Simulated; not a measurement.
Space group P-3m1 (No. 164). a = 3.165 Å, b = 3.165 Å, c = 5.230 Å, α = 90.00°, β = 90.00°, γ = 120.00°
```
atom site symmetry x y z
  Li    2d       3m.  0.6667  0.3333  0.3667
  Mn    1a      -3m.  0.0000  0.0000  0.0000
   O    2d       3m.  0.3333  0.6667  0.2453
```

Equation of state of this Li2MnO2 structure (not necessarily the ground state), with shape and atoms relaxed at each volume where symmetry leaves them free. All numbers below come from DFT PBEsol, scalar-relativistic, plane waves, PAW.

Settings: cutoff 420 eV, Γ-centred mesh 12×12×6 on the computed 5-atom cell, Gaussian smearing of 0.02 eV; collinear spin.

```tsv
V (Å³/atom)	E − E(largest V) (meV/atom)	P (GPa)	gap on mesh (eV)
8.531	2.64	8.03	0.73
8.803	-7.22	3.70	0.85
9.075	-10.28	0.00	0.96
9.347	-7.56	-3.11	1.06
9.620	0.00	-5.71	1.15
```

Question: Fit a third-order Birch–Murnaghan equation to E(V).

Answer: V0 = 9.08 Å³/atom, B0 = 113 GPa, B0' = 4.6.

The cell holds one magnetic atom, so it can only be ferromagnetic; an antiferromagnetic order may lie lower.

The gaps are read on the mesh, which can miss the band edges, so they can be too wide.

Cost: 5 runs of about 8.9 core-minutes in all, on AMD EPYC 7571 (shared hosts).